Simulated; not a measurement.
# GaGeTe (R-3m) in the unnamed code: band structure with HSE06

Aim: the band structure of GaGeTe with HSE06.

All numbers are computed with the unnamed code; they aren't measurements. Logs are shortened: lines on timing, memory, paths and dates and some standing lists are left out, and cuts for length are marked.

### Step 1. Starting point

The structure is trigonal, space group R-3m (No. 166). The conventional cell has a = 4.072 Å, b = 4.072 Å, c = 36.015 Å, α = 90.00°, β = 90.00°, γ = 120.00°. Around Te (site symmetry 3m) lie 3 Ga at 2.67 Å. Ge (site symmetry 3m) has 1 Ga at 2.44 Å and 3 Ge at 2.48 Å as nearest neighbours. Around Ga (site symmetry 3m) lie 1 Ge at 2.44 Å and 3 Te at 2.67 Å.

The cell is a database's computed one.

### Step 2. Band structure, HSE06

input

```
crystal:
  lattice:
    - [2.0360825463, 1.1755328062, 12.0049082522]
    - [-2.0360825463, 1.1755328062, 12.0049082522]
    - [0.0, -2.3510656124, 12.0049082522]
  atoms:
    - { symbol: Te, position: [0.88636525, 0.88636525, 0.88636525] }
    - { symbol: Te, position: [0.11363475, 0.11363475, 0.11363475] }
    - { symbol: Ge, position: [0.67776313, 0.67776313, 0.67776313] }
    - { symbol: Ge, position: [0.32223687, 0.32223687, 0.32223687] }
    - { symbol: Ga, position: [0.74540703, 0.74540703, 0.74540703] }
    - { symbol: Ga, position: [0.25459297, 0.25459297, 0.25459297] }
hamiltonian:
  xc: hse06
  pseudopotentials: { kind: paw }
kpoints:
  mp_grid: { grid: [6, 6, 6] }
  band_path:
    path:
      - [[0.0, 0.0, 0.0], [0.5, 0.0, 0.0], [0.5, 0.1730590168, -0.1730590168]]
      - [[0.8269409832, 0.5, 0.1730590168], [0.5, 0.5, 0.5], [0.0, 0.0, 0.0], [0.3365295084, 0.0, -0.3365295084]]
      - [[0.6634704916, 0.3365295084, 0.0], [0.5, 0.5, 0.0], [0.6634704916, 0.6634704916, 0.1730590168], [0.5, 0.5, 0.5]]
      - [[0.5, 0.0, 0.0], [0.8269409832, 0.3365295084, 0.3365295084]]
    npoints: 4
scf:
  occupations: { method: fermi_dirac, width: 0.05 }
  n_extra_bands: 15
output:
  forces: true
  stress: true
  eigenvalues: true
  fatbands: false
```

Potentials or basis: unnamed-code PAW.

Output:

```text
Warning: output.stress: scf.convergence.dr2_threshold = 1e-7 eV (the SCF's general default) is looser than the 6e-10 eV advised for a printed stress (1e-10 eV for each atom of the cell: 6). What an SCF threshold leaves in a stress goes as its square root, and in the free energy as the threshold itself, and one threshold admits the most on a small cell: of the crystals measured, under no hybrid functional and no lock of the moments, on runs that ended without the residual-converged pass, on stresses that held no estimate of that error, the worst erred by over 100 MPa in a component at 1e-7 eV an atom and by under 5 at 1e-10. Set scf.convergence.dr2_threshold to 6e-10 eV or tighter. The threshold is an SCF's pass mark: one that does not reach it within its budget of iterations ends unconverged, or closes short of it on a stop that the run arms, and scf.convergence.dr2_threshold's page says what that costs each kind of run
Warning: output.stress: scf.exx.energy_threshold = 1e-6 eV is looser than the 6e-8 eV advised for a stress under a hybrid functional (1e-8 eV for each atom of the cell: 6). Every SCF of the exchange loop can meet its threshold on dr2 while the loop round them stops early: no threshold on dr2 bounds what that leaves in the stress. Set scf.exx.energy_threshold to 6e-8 eV or tighter. The threshold is the loop's pass mark: a loop that does not reach it within its budget of cycles ends unconverged, and scf.exx.energy_threshold's page has the law
basis.fft_grid_basis auto: the FFT boxes are laid along the combinations [[1, 0, -1], [0, 1, -1], [0, 0, 1]] of the cell's own vectors, 4.072, 4.072 and 12.233 Å long. The dense box has 30×30×90 points. Along the cell's own vectors, as sized, it would have 90×90×90, 9.00 times as many. Of the 12 symmetry operations that the crystal satisfies within crystal.symmetry.tolerance (time reversal apart; of a slab, those that keep its plane) the dense box along the cell's own vectors carries 12, and the one as laid loses 8 of those. basis.fft_grid_basis: typed keeps the cell's own vectors: state it where this run's energies or levels are differenced outside the engine with another run's, or held beside a run that keeps those vectors.
scf.n_extra_bands = 15 over 43 filled bands (N_el = 86.0): the run solves 58 bands
GPUs: using 1 of 1 available (devices: 1).
Engine: dft, x86_64-unknown-linux-gnu
Pseudopotentials: kind: paw
Pseudopotential: Te, paw, valence charge 16, recommended cutoff 420 eV (normal), Te.paw
Pseudopotential: Ge, paw, valence charge 14, recommended cutoff 420 eV (normal), Ge.paw
Pseudopotential: Ga, paw, valence charge 13, recommended cutoff 420 eV (normal), Ga.paw
Functional definition: HSE06
  parameter a = 0.25
  parameter omega = 0.11/bohr
  exchange = pbe_x - a*pbe_x_sr(omega) + a*exact_x_sr(omega)
  correlation = pbe_c
device memory: the entry about to start is reckoned to put 3.1 GiB on a device that reports 55.9 GiB free (of which the cap on the GPU budget leaves the run 18.0 GiB)
GPU FFT provider: cuFFT
GPU libraries: cuBLAS 13.8.2, cuFFT 12.4.0, cuSOLVER 12.3.4
Crystal: 6 atoms, lattice volume = 172.401 Å³
Basis set: ecut = 420 eV, 3383 PW (Γ), FFT grids on a1−a3, a2−a3, a3, exchange–correlation on 60×60×180 points (8 copies of the dense FFT grid, shifted against one another)
Bands: 58, of which v1, the nominal top of the filled ones, is band 43 counted from 1 (42 counted from 0)
Symmetry: 12 space group operations
Space group: R-3m (ITA 166), of the structure as read, at distance tolerance 5.6e-5 Å
k-points: 32 of 216
Non-local potential: Te, projectors of the file, l = 0: 2, l = 1: 2, l = 2: 2, l = 3: 2
Non-local potential: Ge, projectors of the file, l = 0: 2, l = 1: 2, l = 2: 3, l = 3: 1
Non-local potential: Ga, projectors of the file, l = 0: 2, l = 1: 2, l = 2: 3, l = 3: 1
PAW form: soft (Blöchl's): semilocal exchange-correlation on the pseudo side does not see the compensation charge
PAW frozen core: Te, regenerated for the run's functional, and the local potential with it (the file was generated under x = pbe(κ = 0.804, μ = 0.2195149727645171), c = pbe(β = 0.06672455060314922))
PAW frozen core: Ge, regenerated for the run's functional, and the local potential with it (the file was generated under x = pbe(κ = 0.804, μ = 0.2195149727645171), c = pbe(β = 0.06672455060314922))
PAW frozen core: Ga, regenerated for the run's functional, and the local potential with it (the file was generated under x = pbe(κ = 0.804, μ = 0.2195149727645171), c = pbe(β = 0.06672455060314922))
PAW one-centre angular grid: Te, 590 points (default); XC on 64 Gauss nodes
PAW one-centre angular grid: Ge, 590 points (default); XC on 64 Gauss nodes
PAW one-centre angular grid: Ga, 590 points (default); XC on 64 Gauss nodes
Initial density: superposition of atomic densities (neutral atoms: chi_scale 0, normalization atom), corrected by the library's trained network
Initial wavefunctions: pseudopotential atomic-orbital guess
GPU buffer pool allocated for 81000 grid points (all kernels)
GPU transforms: local potential and band sums: pruned to the plane-wave sphere, on 27×27×81
Functional: x = pbe(κ = 0.804, μ = 0.2195149727645171), c = pbe(β = 0.06672455060314922), warm-up for x = pbe(κ = 0.804, μ = 0.2195149727645171) + 0.25 (exact − pbe) at short range (hse, ω = 0.20786987370883472 Å⁻¹), c = pbe(β = 0.06672455060314922); HSE06 as pw.x's `hse` composes it (authors' and Libxc's form: `xc: wpbeh`)
SCF iter   1: F=—  HF=-30117.339011 eV  |F-HF|=—  |Δ(HF+E_count)|=         —  Δρ=1.71e-3  dr2=1.08e-2  ethr=1.77e-3  ⟨swp⟩=10.0  Hψ=7756  notcnv=2
preconditioner: auto → none  [insulator: Δε(μ)=0.323 eV  Ē_g=14.497 eV  σ=0.050 eV  W_gap=0.92  n_scr=44 (ndim 8)  ℏωp=19.2 eV  f_vac=0.118  D(μ)=0.02/eV (n_scr^D=0)]
[... 36 lines left out ...]
hybrid outer 1: dexx = +2.897e-2 eV, tail = 1.97e-4 eV
GPU FFT provider: cuFFT
GPU libraries: cuBLAS 13.8.2, cuFFT 12.4.0, cuSOLVER 12.3.4
GPU buffer pool allocated for 81000 grid points (all kernels)
GPU transforms: local potential and band sums: pruned to the plane-wave sphere, on 27×27×81
Exchange kernel: α = 0.2500, screened, ω = 0.2079 Å⁻¹, Wigner–Seitz truncation, v(0) = 1046.8155 eV·Å³, q-mesh 6×6×6, nearest image of the exchange supercell L = 24.43 Å, pair-density grid 24×24×81, without the augmentation charges, whose exchange is taken in its separable form by FFT convolution over the k-point mesh (the finest that the files' search goes to), smooth part of the exact exchange by density-matrix convolution in up to 19.77 GiB of GPU memory as planned if the GPU has room (build and FFT work areas not counted)
Frozen-core exchange: fock
SCF iter   1: F=—  HF=-30129.110120 eV  |F-HF|=—  |Δ(HF+E_count)|=         —  Δρ=5.57e-5  dr2=3.14e-6  ethr=1.15e-6  ⟨swp⟩=5.9  Hψ=4145  notcnv=0
preconditioner: auto → none  [insulator: Δε(μ)=0.952 eV  Ē_g=16.730 eV  σ=0.050 eV  W_gap=1.00  n_scr=44 (ndim 8)  ℏωp=19.2 eV  f_vac=0.114  D(μ)=0.00/eV (n_scr^D=0)]
SCF iter   2: F=—  HF=-30129.110123 eV  |F-HF|=—  |Δ(HF+E_count)|=   3.44e-6  Δρ=2.42e-5  dr2=9.82e-7  ethr=3.25e-9  ⟨swp⟩=4.9  Hψ=5815  notcnv=0  defer=1
SCF iter   3: F=—  HF=-30129.110123 eV  |F-HF|=—  |Δ(HF+E_count)|=   2.61e-7  Δρ=1.26e-5  dr2=1.49e-7  ethr=9.88e-10  ⟨swp⟩=3.0  Hψ=3582  notcnv=0
SCF iter   4: F=—  HF=-30129.110123 eV  |F-HF|=—  |Δ(HF+E_count)|=   1.67e-7  Δρ=2.27e-6  dr2=1.38e-8  ethr=1.59e-10  ⟨swp⟩=5.4  Hψ=5171  notcnv=0  defer=15
SCF iter   5: F=—  HF=-30129.110123 eV  |F-HF|=—  |Δ(HF+E_count)|=   1.24e-8  Δρ=8.33e-7  dr2=3.19e-9  ethr=1.48e-11  ⟨swp⟩=4.2  Hψ=5209  notcnv=0  defer=1
SCF iter   6: F=—  HF=-30129.110123 eV  |F-HF|=—  |Δ(HF+E_count)|=   1.00e-9  Δρ=2.53e-7  dr2=1.92e-10  ethr=2.53e-12  ⟨swp⟩=3.1  Hψ=4220  notcnv=0
SCF iter   7: F=-30129.110123 eV  HF=-30129.110123 eV  |F-HF|=1.20e-10  |Δ(HF+E_count)|=   1.78e-9  Δρ=1.90e-7  dr2=7.67e-11  ethr=1.00e-12  ⟨swp⟩=3.1  Hψ=4159  notcnv=0
SCF 3 converged in 7 iterations: F = -30129.110123 eV  dr2 = 7.67e-11
  Residual-converged pass: ⟨swp⟩=3.1  Hψ=4085  notcnv=0  max |occ|·‖R‖ = 2.6e-7 eV (tolerance 2.7e-7 eV)  dr2=7.90e-11  dr2_onsite=1.01e-10  max |Δocc| = 7.1e-15
hybrid outer 2: dexx = +2.416e-6 eV, tail = 6.33e-8 eV, Δε = 3.07e-3 eV (about 8.99e-5 eV left of the loop's levels), ΔF = 4.11e-3 eV/Å (tail 8.42e-4)
device memory: the entry about to start is reckoned to put 1.5 GiB on a device that reports 66.3 GiB free (of which the cap on the GPU budget leaves the run 18.0 GiB)
NSCF: frozen V_eff on 40 k-points, pencils in batches of 32, up to order 256
hybrid SCF converged: 2 outer / 15 inner (+10 warm-up), last move |dexx| = 2.42e-6 eV, tail = 6.33e-8 eV
Stability not checked: this state was not tested for a lower state beside it, because the functional holds exact exchange (a hybrid, or Hartree-Fock), whose exchange loop this test does not read (fock_operator; see scf.lower_state_search)
Free energy (F): -30129.110123 eV
Frozen-core exchange: fock
Harris-Foulkes:  -30129.110123 eV  (|F-HF|=1.20e-10)
Internal energy: -30129.110122 eV  (E = F + TS)
E sigma→0 (E₀):  -30129.110122 eV
Entropy (-TS):   -0.000001 eV (-0.000 meV/atom)
Fermi energy:    7.421608 eV
--- Per-component energies (eV) ---
  E_band       = -1252.379489
  E_kinetic    = 809.730953
  E_local      = -13412.470885  (includes V_loc(G=0)·N_el)
  E_nonlocal   = 1067.310390
  E_hartree    = 6585.521064
  E_xc         = -432.070873
  E_vxc        = -363.009519  (∫ρ·V_xc dr)
  E_exx        = -295.375016  (= α·E_x^exact, valence–valence)
  E_paw        = -17167.085147  (= ΣΔE_a)
  E_vpaw       = -1934.233775  (= ΣTr[D̂ρ^β])
  E_aug_tail   = 0.000016  (compensation charges beyond the density's cutoff)
  E_ewald      = -7283.802950
  E_core_change = -0.867674  (= ΣΔE_core)
  E_smearing   = -0.000001  (= −TS)
  E_closure    = 0.000000  (closes the sum)
  Σ components = -30129.110123   (vs F -30129.110123, Δ=0.00e0)
--- Forces (eV/Å), atoms counted from 1 ---
  atom   1  Te     0.00000000     0.00000000     0.03379001
  atom   2  Te     0.00000000    -0.00000000    -0.03379001
  atom   3  Ge     0.00000000     0.00000000    -0.05039580
  atom   4  Ge     0.00000000    -0.00000000     0.05039580
  atom   5  Ga     0.00000000    -0.00000000     0.07408518
  atom   6  Ga     0.00000000     0.00000000    -0.07408518
  max |Σ_I F_I| component: 1.16e-18 eV/Å
--- Stress (GPa, compression-positive) ---
        0.064192       0.000000      -0.000000
        0.000000       0.064192      -0.000000
       -0.000000      -0.000000       0.386048
  P = ⅓ Tr σ = 0.1715 GPa (1.715 kbar)
--- Band table (eV; the first three rows and the last of 32) ---
  k-point 0: bands = ["-32.4428", "-32.4428", "-32.4427", "-32.4427", "-32.3811", "-32.3811", "-32.3807", "-32.3807", "-32.3585", "-32.3583", "-20.7862", "-20.7862", "-20.7214", "-20.7214", "-20.6772", "-20.6516", "-20.5663", "-20.5663", "-20.5452", "-20.5452", "-11.0173", "-11.0173", "-11.0172", "-11.0172", "-10.9832", "-10.9777", "-10.9466", "-10.9466", "-10.9464", "-10.9464", "-6.8932", "-6.6766", "-5.5850", "-0.4679", "1.1408", "4.1976", "5.5879", "5.5879", "5.7482", "5.7482", "5.9586", "6.2986", "6.2986", "8.0621", "8.9151", "9.2573", "10.3305", "10.3305", "11.3575", "11.3575", "11.7365", "11.7365", "12.6290", "12.6508", "15.1681", "15.2276", "15.5007", "15.6562"]
  k-point 1: bands = ["-32.4427", "-32.4427", "-32.4418", "-32.4418", "-32.3813", "-32.3811", "-32.3810", "-32.3808", "-32.3580", "-32.3578", "-20.7940", "-20.7892", "-20.7149", "-20.7066", "-20.6828", "-20.6444", "-20.5822", "-20.5786", "-20.5381", "-20.5339", "-11.0284", "-11.0283", "-11.0126", "-11.0125", "-10.9777", "-10.9729", "-10.9506", "-10.9504", "-10.9473", "-10.9470", "-6.6025", "-6.4011", "-5.2785", "-0.4749", "1.2320", "3.1928", "3.8371", "4.0182", "5.0821", "5.2020", "5.2521", "5.8714", "6.1625", "9.0348", "9.4620", "9.8471", "10.4256", "10.9378", "11.6122", "11.8362", "11.9700", "12.6130", "12.8203", "13.4024", "14.0150", "14.5332", "15.2141", "15.3416"]
  k-point 2: bands = ["-32.4427", "-32.4426", "-32.4400", "-32.4400", "-32.3819", "-32.3816", "-32.3813", "-32.3809", "-32.3570", "-32.3569", "-20.8033", "-20.7853", "-20.7214", "-20.6954", "-20.6824", "-20.6187", "-20.6025", "-20.5853", "-20.5423", "-20.5235", "-11.0487", "-11.0485", "-11.0035", "-11.0034", "-10.9692", "-10.9659", "-10.9572", "-10.9568", "-10.9484", "-10.9481", "-5.8496", "-5.7058", "-4.4369", "-1.0861", "0.4511", "0.9069", "2.8291", "3.1195", "4.3523", "4.5132", "4.6179", "5.2008", "5.6931", "8.4402", "8.8976", "9.3552", "9.7288", "11.3270", "11.3980", "12.2376", "12.8173", "13.4029", "14.6738", "14.7377", "14.7980", "15.1499", "15.8133", "16.0625"]
  k-point 31: bands = ["-32.4428", "-32.4428", "-32.4427", "-32.4427", "-32.3810", "-32.3810", "-32.3807", "-32.3807", "-32.3585", "-32.3583", "-20.7862", "-20.7862", "-20.7214", "-20.7214", "-20.6771", "-20.6516", "-20.5663", "-20.5663", "-20.5452", "-20.5452", "-11.0173", "-11.0173", "-11.0172", "-11.0172", "-10.9832", "-10.9777", "-10.9466", "-10.9466", "-10.9464", "-10.9464", "-6.8043", "-6.7856", "-5.5545", "-0.6485", "1.7079", "3.2973", "5.6514", "5.6514", "5.6698", "5.6698", "6.3152", "6.3152", "6.9580", "7.9106", "8.5143", "9.2541", "10.3448", "10.3448", "11.2840", "11.2840", "11.7815", "11.7815", "12.2528", "13.5293", "14.3478", "15.2806", "15.4956", "15.6103"]
```

Run time: 11 min. Hardware: 1 × NVIDIA H100 80GB HBM3 with 2 threads of AMD EPYC 7R13 (Zen 3), shared host; peak memory 9.8 GiB.

Results:

```yaml
Free_energy: -30129.1101 eV
Pressure: 0.2 GPa
Largest_force: 0.074 eV/Å
Band_gap_on_the_k_mesh: 0.95 eV, direct
Band_gap_along_the_path: 0.95 eV, direct
```

Forces in eV/Å, atoms in the order of the input:
```
Te   0.000  0.000  0.034
Te   0.000  0.000 -0.034
Ge   0.000  0.000 -0.050
Ge   0.000  0.000  0.050
Ga   0.000  0.000  0.074
Ga   0.000  0.000 -0.074
```

Levels at the corners of the path, in eV from the valence-band top:
```csv
point,band 41,band 42,band 43,band 44,band 45,band 46
Γ,-1.00,-0.66,-0.66,1.10,1.96,2.30
L,-2.74,-2.03,-1.86,1.58,1.75,1.87
B1,-2.73,-2.54,-2.32,2.14,2.34,3.29
B,-2.73,-2.54,-2.32,2.14,2.34,3.29
Z,-0.64,-0.64,0.00,0.95,1.56,2.30
Γ,-1.00,-0.66,-0.66,1.10,1.96,2.30
X,-2.81,-2.53,-2.33,2.13,2.33,3.44
Q,-2.81,-2.53,-2.33,2.13,2.33,3.44
F,-2.63,-2.09,-1.65,1.17,1.76,1.84
P1,-2.65,-2.07,-1.71,1.25,1.82,1.86
Z,-0.64,-0.64,0.00,0.95,1.56,2.30
L,-2.74,-2.03,-1.86,1.58,1.75,1.87
P,-2.65,-2.07,-1.71,1.25,1.82,1.86
```

Caveat: spin-orbit coupling is left out, which moves the levels of the heavy elements; the PAW data sets come from PBE, with cores solved anew for the run's functional, which leaves a small shift of forces and pressure; the thresholds are loose for stress.
